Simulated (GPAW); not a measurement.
LaS:

```xyz
2
Lattice="0.0000 2.9270 2.9270 2.9270 0.0000 2.9270 2.9270 2.9270 0.0000" Properties=species:S:1:pos:R:3 pbc="T T T"
La    0.0000    0.0000    0.0000
S     2.9270    2.9270    2.9270
```

* Program: GPAW 26.7.0
* Task: relaxation of cell and atoms
* Functional: LDA
* Potentials or basis: the program's PAW data sets (release 1.2.1) made for this functional
* Cutoff: 800 eV
* Basis: pw
* k mesh: 8 × 8 × 8
* Occupations: fermi-dirac, width 0.05 eV
* Spin: no spin polarisation
* Hubbard terms: La f U = 4 eV

At the start: pressure -3.2 GPa; volume 25.08 Å³/atom.

Q: Where does the relaxation end?

A: Over 3 steps the energy falls by 9.2 meV/atom and the volume is 24.15 Å³/atom (-3.7 %); space group Fm-3m (No. 225, to 0.05 Å).

Step by step:
| step | energy change (eV) | largest force (eV/Å) | pressure (GPa) | volume (Å³) |
| --- | --- | --- | --- | --- |
| 1 | 0.0000 | 0.0000 | -3.22 | 50.15 |
| 2 | -0.0093 | 0.0000 | -2.33 | 49.61 |
| 3 | -0.0185 | 0.0000 | 0.12 | 48.29 |

Final structure:
```yaml
crystal:
  lattice:
    - [0.00000, 2.89035, 2.89035]
    - [2.89035, 0.00000, 2.89035]
    - [2.89035, 2.89035, 0.00000]
  atoms:
    - { symbol: La, position: [0.00000, 0.00000, 0.00000] }
    - { symbol: S, position: [0.50000, 0.50000, 0.50000] }
```

Caveat: one-centre terms of the f shell are cut off; the real-space grid changes only in steps as the cell moves; U without spin polarisation on a metal has little footing.

Timing: the LDA+U cell relaxation behind this (2 atoms in its input) needed 89 s of wall time on one thread of Arm Neoverse V1. The host was shared, so the time is rough.
